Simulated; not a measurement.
The calculation used an electronic-structure code, DFT PBE, scalar-relativistic, plane waves, PAW. Settings: cutoff 420 eV, Γ-centred meshes spaced at most about 0.3 Å⁻¹, and about 0.25 Å⁻¹ or finer for metals (2π included), Gaussian smearing. No spin polarisation.

Each guess is relaxed in cell and atoms at zero pressure, on a coarse mesh first where it starts far from rest and then on a converged one. The steps can't lower the symmetry of the start, but it can rise. Energies are static (0 K, no zero-point motion).

Two unrelaxed guesses for Sr2ZrO4:

A.

```cif
data_structure
_symmetry_space_group_name_H-M 'I-4m2'
_symmetry_Int_Tables_number 119
_cell_length_a 5.5467
_cell_length_b 5.5467
_cell_length_c 7.3049
_cell_angle_alpha 90.000
_cell_angle_beta 90.000
_cell_angle_gamma 90.000
_cell_volume 224.74
loop_
_atom_site_label
_atom_site_type_symbol
_atom_site_symmetry_multiplicity
_atom_site_Wyckoff_symbol
_atom_site_fract_x
_atom_site_fract_y
_atom_site_fract_z
_atom_site_occupancy
Sr1 Sr 4 f 0.50000 0.00000 0.03528 1
Zr1 Zr 2 b 0.00000 0.00000 0.50000 1
O1 O 8 g 0.23900 0.23900 0.00000 1
```

B.

```cif
data_structure
_symmetry_space_group_name_H-M 'P4'
_symmetry_Int_Tables_number 75
_cell_length_a 4.0408
_cell_length_b 4.0408
_cell_length_c 8.3967
_cell_angle_alpha 90.000
_cell_angle_beta 90.000
_cell_angle_gamma 90.000
_cell_volume 137.10
loop_
_atom_site_label
_atom_site_type_symbol
_atom_site_symmetry_multiplicity
_atom_site_Wyckoff_symbol
_atom_site_fract_x
_atom_site_fract_y
_atom_site_fract_z
_atom_site_occupancy
Sr1 Sr 1 b 0.50000 0.50000 0.34382 1
Sr2 Sr 1 b 0.50000 0.50000 0.73013 1
Zr1 Zr 1 a 0.00000 0.00000 0.68012 1
O1 O 4 d 0.51823 0.83561 0.99365 1
```

Question: Where do they end, and which end is lower?

Answer: A ends lower, by 0.47 eV/atom. A: I-4m2 at 16.1 Å³/atom → I4/mmm at 36.3 Å³/atom; B: P4 at 19.6 Å³/atom → P4/mmm at 36.5 Å³/atom. Counting O atoms around Sr and Zr (those within 1.25 times the shortest such distance or 1.15 times the sum of covalent radii, 1.27 where that leaves under three), the end of A and the end of B both have Sr 4, Zr 4. End of A. Conventional cell: a = 6.824 Å, c = 10.907 Å. Sr is surrounded by 4 O at 2.44 Å and 2 Zr at 3.41 Å; Zr has 4 O at 2.02 Å and 4 Sr at 3.41 Å; around O lie 1 Zr at 2.02 Å and 2 Sr at 2.44 Å. End of B. Conventional cell: a = 5.613 Å, c = 8.112 Å. Sr is surrounded by 4 O at 2.42 Å and 1 Sr at 2.84 Å; Zr has 4 O at 2.01 Å; O is surrounded by 1 Zr at 2.01 Å and 2 Sr at 2.42 Å.

Ends held by symmetry can be saddle points. Neither end is the lowest form computed: that has space group I4/mmm (No. 139), is reached from a Materials Project cell and lies 0.66 eV/atom below the better end. No dispersion correction is applied, so the spacing and binding between layers, chains or molecules are poorly described (I4/mmm, P4/mmm), and this can change margins and order among such cells. Some candidate types were left out of the draw beforehand, so a known form may be missing.
